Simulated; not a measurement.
Settings and field gradients in AlPO4

Cell: a COD entry, atoms as given.

Space group P3_121 (No. 152); a = 4.9270, c = 10.9180 Å, γ = 120.00°.

```
site  Wyckoff  site symmetry       x       y       z
  Al       3a            .2.  0.4651  0.0000  0.3333
   P       3b            .2.  0.4655  0.0000  0.8333
  O7       6c              1  0.4146  0.2593  0.8824
 O13       6c              1  0.4189  0.2933  0.3970
```

One atom of each set is listed.

Reference run. The numbers come from a DFT calculation (PBE, plane waves and PAW, scalar-relativistic, 420 eV cutoff, Γ-centred 5×5×2 k-points, Fermi–Dirac smearing 0.02 eV).

It gives V_zz (10²¹ V/m²) O13 10.27 (η 0.14), Al 1.19 (η 0.83), P -0.72 (η 0.62), among others. Each of these runs changes the input as listed (caps on SCF iterations aside):

A. crystal.symmetry: not typed → {detect: false}
B. scf.initial_density.chi_scale: not typed → 0.1; scf.occupations.method: fermi_dirac → cold; scf.occupations.width: 0.02 → 0.1; hamiltonian.xc: pbe → pbesol

Question: Which of these changes matter for the gradients?

Answer: 

```tsv
run	O13 V_zz (η)	Al V_zz (η)	P V_zz (η)	largest change of a gradient tensor, all atoms	note
A	10.27 (0.14)	1.19 (0.83)	-0.72 (0.62)	0.00	converged
B	10.07 (0.14)	1.19 (0.84)	-0.71 (0.61)	0.21	converged; another functional
```

Run B moves them most, on O13 (V_zz from 10.27 to 10.07).

In run B the shift comes from hamiltonian.xc: the other keys steer the path to self-consistency or leave the density as it is (the gap is far wider than the smearing).

On the reference run: The calculated pressure of 8 GPa (PBE) comes largely from the unrelaxed atoms: it is 2.6 GPa once they are relaxed in the same cell. The largest force is 0.9 eV/Å, so the atoms aren't at the calculated equilibrium and relaxing them would move these values.

Cost: 4 timed runs behind this (inputs of 18 atoms) took 21 to 56 s of wall time each, on one thread of Intel Xeon Platinum 8488C (Sapphire Rapids). Launch command: `dft run input.yaml --threads 1 --pin off --max-ram 2560MiB --backend cpu --events-out ev --progress --plain --runs-dir out`. The hosts were shared, and the program was a development build.
